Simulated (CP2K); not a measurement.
Runs of CP2K 2026.2 on Mg2Ge. The structure is cubic, space group Fm-3m (No. 225). The conventional cell has a = 6.378 Å, b = 6.378 Å, c = 6.378 Å, α = 90.00°, β = 90.00°, γ = 90.00°. Ge (site symmetry m-3m) is surrounded by 8 Mg at 2.76 Å. Mg (site symmetry -43m) is surrounded by 4 Ge at 2.76 Å. 

```tsv
level	potentials or basis	smearing	EPS_DEFAULT	NGRIDS	points a segment of the path (NPOINTS)	bands added on the path	gap on the mesh (eV)	pressure (GPa)
PBE	POTENTIAL_UZH Ge GTH-PBE-q4, Mg GTH-PBE-q10; TZVP-MOLOPT-PBE-GTH basis	fermi-dirac 0.0259 eV	1.0E-9	4	10	2	(b)	2.5
LDA	GTH_POTENTIALS Ge GTH-PADE-q4, Mg GTH-PADE-q10; TZVP-MOLOPT-PBE-GTH basis	fermi-dirac 0.01 eV	1.0E-9	5	10	2	0.51	-1.2
PBEsol	POTENTIAL_UZH Ge GTH-PBE-q4, Mg GTH-PBE-q10; TZVP-MOLOPT-PBE-GTH basis	fermi-dirac 0.1 eV	1.0E-9	4	10	4	0.49	(a)
TB-mBJ	POTENTIAL_UZH Ge GTH-PBE-q4, Mg GTH-PBE-q10; TZVP-MOLOPT-PBE-GTH basis	fermi-dirac 0.0259 eV	1.0E-10	5	10	2	0.70	-
r2SCAN	POTENTIAL_UZH Ge GTH-SCAN-q4, Mg GTH-SCAN-q10; TZVP-MOLOPT-SCAN-GTH basis	fermi-dirac 0.05 eV	1.0E-10	4	6	4	(c)	0.4
```

Alike in all rows: task band structure; no spin polarisation; cell as given; k mesh 7 × 7 × 7.

Q: Estimate the missing entries.

A: (a) 1.9; (b) 0.57; (c) 0.94.

Caveats: the basis of atomic orbitals isn't converged, which shifts pressures, moduli and gaps; the mesh misses the band edges, which the band path finds closer together (some runs); the potentials were made for another functional, which shifts forces and pressure (some runs); this is a model potential without an energy functional, so only levels have meaning (some runs).

A k mesh can miss the band edges, and the runs leave out spin-orbit coupling on Ge.

Wall times with 3 atoms in the input: LDA band structure, 17 s; PBE band structure, 30 s; PBEsol band structure, 30 s; r2SCAN band structure, 69 s; TB-mBJ band structure, 85 s. They ran on one thread of Arm Neoverse V2. Launch command: `OMP_NUM_THREADS=1 cp2k.psmp -i mg2ge_bands.inp -o mg2ge_bands.out`. The times give a sense of scale, and aren't a controlled comparison. The hosts were shared with other jobs.
